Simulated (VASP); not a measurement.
Crystal: Te2Pd.

```
Te Pd
1.0
     4.03650    0.00000    0.00000
    -2.01825    3.49571    0.00000
     0.00000    0.00000    5.12620
Te Pd
2 1
Cartesian
  0.0000 2.3305 1.2815
  2.0183 1.1652 3.8446
  0.0000 0.0000 0.0000
```

- Program: VASP 6.6.1
- Task: relaxation of cell and atoms
- Functional: LDA
- Potentials or basis: VASP PAW LDA potentials, release 64 (Te, Pd)
- Cutoff: 520 eV
- k mesh: 9 × 9 × 6
- Occupations: gaussian, width 0.02 eV
- Spin: no spin polarisation

At the start: pressure 0.4 GPa; volume 24.11 Å³/atom.

How do energy, volume and symmetry change on relaxing?

Over 16 steps the energy falls by 17.7 meV/atom and the volume is 23.44 Å³/atom (-2.8 %); space group P-3m1 (No. 164, to 0.05 Å).

Step by step:
```tsv
step	energy change (eV)	largest force (eV/Å)	pressure (GPa)	volume (Å³)
1	0.0000	0.6204	0.40	72.33
2	-0.0236	0.2632	-1.65	72.97
3	-0.0251	0.1400	-2.29	73.18
4	-0.0395	0.0775	-1.73	72.31
5	-0.0515	0.0747	-0.40	70.58
6	-0.0515	0.0695	-0.43	70.63
7	-0.0523	0.0160	-0.12	70.47
8	-0.0525	0.0168	0.08	70.38
9	-0.0527	0.0164	0.03	70.40
10	-0.0529	0.0153	-0.11	70.47
11	-0.0530	0.0210	0.02	70.36
12	-0.0530	0.0218	0.04	70.35
13	-0.0530	0.0118	0.02	70.34
14	-0.0530	0.0039	0.00	70.33
15	-0.0530	0.0025	0.00	70.32
16	-0.0530	0.0001	0.01	70.32
```

Final structure:
```xyz
3
Lattice="4.0166 0.0000 0.0000 -2.0083 3.4785 0.0000 0.0000 0.0000 5.0328" Properties=species:S:1:pos:R:3 pbc="T T T"
Te    0.0000    2.3190    1.3385
Te    2.0083    1.1595    3.6942
Pd    0.0000    0.0000    5.0328
```

Cost: the LDA cell relaxation behind this (3 atoms in its input) needed 3.4 min on one MPI rank of Intel Xeon 6975P-C (Granite Rapids). The command was `mpirun -np 1 vasp_std > vasp.out`. The host was shared with other jobs.
